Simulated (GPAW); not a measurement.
A run of GPAW 26.7.0 is set up as follows.

The input run.py:

```python
from ase import Atoms
from ase.dft.bandgap import bandgap
from ase.io import write
from ase.units import Bohr, GPa
from gpaw import GPAW, PW
from gpaw.elf import elf_from_dft_calculation

atoms = Atoms(['W', 'O', 'O', 'O'],
              cell=[[3.80620475, 0.0, 0.0],
                    [0.0, 3.80620475, 0.0],
                    [0.0, 0.0, 3.80620475]],
              scaled_positions=[[0.0, 0.0, 0.0],
                                [0.5, 0.0, 0.0],
                                [0.0, 0.5, 0.0],
                                [0.0, 0.0, 0.5]],
              pbc=True)

calc = GPAW(mode=PW(800),
            xc='PBE',
            kpts={'size': (7, 7, 7), 'gamma': True},
            occupations={'name': 'fermi-dirac', 'width': 0.05},
            nbands=30,
            convergence={'density': 1e-05, 'energy': 1e-05},
            maxiter=150,
            txt='gpaw.txt')
atoms.calc = calc
energy = atoms.get_potential_energy()
forces = atoms.get_forces()
stress = atoms.get_stress()
calc.write('gs.gpw')
write('result.traj', atoms)
print(f'Energy: {energy:.6f} eV')
print('Forces (eV/A):')
print(forces.round(4))
print('Stress (GPa):', (stress / GPa).round(3))
print('Fermi level:', round(calc.get_fermi_level(), 4), 'eV')
print(f'Gap: {bandgap(calc)[0]:.4f} eV, direct: {bandgap(calc, direct=True)[0]:.4f} eV')

# fields on the real-space grid
write('density.cube', atoms, data=calc.get_pseudo_density() * Bohr**3)
write('potential.cube', atoms, data=calc.get_electrostatic_potential())
write('elf.cube', atoms, data=elf_from_dft_calculation(calc).data)
```

Potentials or basis: GPAW PAW data sets (gpaw-data 1.2.1), pw.

The run is started by

```sh
$ OMP_NUM_THREADS=1 python run.py
```

Task: Predict the pressure.

Result: 4.0 GPa.

Task: What does it give for the band gap on the k mesh?

Result: 0.67 eV, indirect (least direct gap 1.65 eV).

Caveat: spin-orbit coupling is left out, which moves the levels of the heavy elements; an odd mesh through Γ misses points on the zone boundary, where band edges often lie.

Run time: the PBE single point behind this (4 atoms in its input) took 26 s of wall time on one thread of Arm Neoverse V2. The host was shared with other jobs, which can slow a run.
